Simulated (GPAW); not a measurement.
Runs of GPAW 26.7.0 on As. Symmetry: Cmce, No. 64, orthorhombic system. Conventional cell: a = 3.650 Å, b = 11.000 Å, c = 4.470 Å, α = 90.00°, β = 90.00°, γ = 90.00°. As (site symmetry m) has 3 As at 2.48 to 2.49 Å as nearest neighbours. This isn't the form of As at room conditions, which is rhombohedral.

| task | level | potentials or basis | cell | k mesh | cutoff (eV) | ranks | maxiter | convergence | optimizer | fmax | mesh quality | gap on the mesh (eV) | pressure (GPa) | relaxed volume (Å³/atom) | largest force (eV/Å) |
| --- | --- | --- | --- | --- | --- | --- | --- | --- | --- | --- | --- | --- | --- | --- | --- |
| single point | LDA | the program's PAW data sets (release 1.2.1) made for this functional, pw | as given | 6 × 6 × 5 | 450 | - | 120 | default | - | - | not flagged | none | (c) | - | (b) |
| relaxation of cell and atoms | PBEsol+D4 | PAW data sets generated in the run's folder for this functional, pw | relaxed | 5 × 5 × 4 | 600 | - | 150 | density=1e-05 forces=0.0001 | BFGS | 0.02 eV/Å | coarse | none | -0.1 | 20.60 | 0.02 |
| relaxation of cell and atoms | PBEsol+D3 | PAW data sets generated in the run's folder for this functional, pw | relaxed | 5 × 5 × 4 | 600 | - | 150 | density=1e-05 forces=0.0001 | BFGS | 0.02 eV/Å | coarse | none | 0.0 | 21.07 | 0.02 |
| relaxation of cell and atoms | PBEsol+D3(BJ)+ATM | PAW data sets generated in the run's folder for this functional, pw | relaxed | 5 × 5 × 4 | 600 | - | 150 | density=1e-05 forces=0.0001 | BFGS | 0.02 eV/Å | coarse | none | -0.1 | 20.29 | 0.01 |
| relaxation of cell and atoms | PBEsol+D3(BJ) | PAW data sets generated in the run's folder for this functional, pw | relaxed | 5 × 5 × 4 | 600 | - | 150 | density=1e-05 forces=0.0001 | BFGS | 0.02 eV/Å | coarse | none | -0.1 | 20.13 | 0.02 |
| single point | PBEsol | PAW data sets generated in the run's folder for this functional, pw | as given | 8 × 8 × 6 | 600 | - | 150 | - | - | - | not flagged | none | 0.0 | - | 0.11 |
| relaxation of cell and atoms | PBEsol | PAW data sets generated in the run's folder for this functional, pw | relaxed | 5 × 5 × 4 | 600 | - | 150 | density=1e-05 forces=0.0001 | BFGS | 0.02 eV/Å | coarse | none | -0.1 | (a) | 0.02 |

Alike in all rows: no spin polarisation; smearing fermi-dirac 0.05 eV.

Task: Estimate the missing entries.

Result: (a) 21.59; (b) 0.16; (c) -1.7.

Caveats: some runs use coarse meshes; the real-space grid changes only in steps as the cell moves (some runs); pairwise dispersion overbinds metals, which lowers pressure and volume (some runs); the cutoff is short for stress and forces, so pressures can be off by a GPa or more (some runs).

A k mesh can miss the band edges, and the runs leave out spin-orbit coupling on As.

A gap of «none» marks a metal or a gap under the smearing width.

Not every run made on this cell is shown here.

Timing: 7 timed runs behind this (inputs of 4 atoms) took 49 s to 9.3 min of wall time each (median 7.3 min), on one thread of Arm Neoverse V1 or Arm Neoverse V2. For example: LDA single point, 49 s; PBEsol single point, 2.4 min; PBEsol+D4 cell relaxation, 7.2 min; PBEsol+D3(BJ) cell relaxation, 7.3 min; PBEsol+D3 cell relaxation, 8.4 min; PBEsol cell relaxation, 9.3 min. The times give a sense of scale, and aren't a controlled comparison. The hosts were shared, so the times are rough.
